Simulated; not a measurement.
# MgO: energy above lowest point and pressure against volume scale

All results are calculated. Free energy against uniform scaling of the volume at fixed shape and fractions; periodic cell, basis, potentials, k mesh and filling as listed.

The cell before it is scaled or strained (space group P-6m2, No. 187):
```
cell vectors (Å)
   2.9478     0.0000     0.0000
  -1.4739     2.5529     0.0000
   0.0000     0.0000     2.6886
atoms (fractions of the cell vectors)
Mg  0.00000  0.00000  0.00000
O   0.33333  0.66667  0.50000
```

Settings of every row: functional PBEsol; dispersion none; potentials PAW; wave cutoff 653.07 eV; density cutoff 2612.3 eV; k mesh 7x7x6; k shift 0x0x0; occupations fixed; smearing width 0 eV; spin none; xc grid level 2.

Limits: the cell comes from a prototype or a list of computed structures and needn't be the stable phase.

| row | volume scale | V (Å³/atom) | energy above lowest point (meV/atom) | pressure (GPa) |
| --- | --- | --- | --- | --- |
| 1 | 0.9406 | 9.516 | 2.2 | 3.57 |
| 2 | 0.9703 | 9.816 | 0 | -1.11 |
| 3 | 1 | 10.116 | 5.9 | -5.11 |
| 4 | 1.0297 | 10.417 | ? | ? |
| 5 | 1.0594 | 10.717 | 37.6 | -11.46 |

Question: what energy above lowest point and pressure should row 4 give?

Worked fit of energy above lowest point. Take u = (V_r/V)^(2/3) − 1 with V_r = 9.966 Å³ an atom, which is twice the finite (Eulerian) strain; such expansions in the strain, on which the Birch-Murnaghan equation of state is built, carry the rest volume and the bulk modulus. The shown rows have u = 0.03128, 0.01016, -0.00991, -0.04728. Least squares give energy above lowest point = 2.01 − 296.1 × u + 9656 × u² meV/atom; a straight line predicts inner rows, each left out in turn, worse (root mean square 9.4 against 0.0056 meV/atom). All shown rows lie on it to the printed digit. Its lowest point lies at u = 0.0153, or V = 9.741 Å³ an atom, and the curvature there gives the bulk modulus at fixed shape and fractions, B = (4/9)(1 + u)² E″(u)/V = 146 GPa. Letting shape and atoms relax would as a rule lower it, by much in layered, chain or molecular crystals. The withheld row has u = -0.02908, so the fit gives 2.01 − 296.1 × (-0.02908) + 9656 × (-0.02908)² = 18.8 meV/atom.

The calculation gave 18.8 meV/atom. The fit meets it to the printed digit.

Worked fit of pressure. Take u = (V_r/V)^(2/3) − 1 with V_r = 9.966 Å³ an atom, which is twice the finite (Eulerian) strain; such expansions in the strain, on which the Birch-Murnaghan equation of state is built, carry the rest volume and the bulk modulus. The shown rows have u = 0.03128, 0.01016, -0.00991, -0.04728. Least squares give pressure = −3.187 + 199.63 × u + 521.8 × u² GPa; a straight line predicts inner rows, each left out in turn, worse (root mean square 0.5 against 0.01 GPa). The rows lie off it by 0.00, -0.01, 0.00, 0.00. The pressure vanishes at u = 0.0153, or V = 9.741 Å³ an atom, and there the bulk modulus at fixed shape and fractions is B = −V dP/dV = (2/3)(1 + u) dP/du = 146 GPa. Letting shape and atoms relax would as a rule lower it, by much in layered, chain or molecular crystals. The withheld row has u = -0.02908, so the fit gives −3.187 + 199.63 × (-0.02908) + 521.8 × (-0.02908)² = -8.55 GPa.

The calculation gave -8.53 GPa. The fit lies 0.02 GPa (0.13 % of the column's range) below it; its largest miss of a shown row is 0.01 GPa.

Run times: 5 timed runs behind this (inputs of 2 atoms) took 1.2 to 1.5 s of wall time each (median 1.3 s), on one thread of Arm Neoverse V1. The hosts were shared, and the program was a development build.
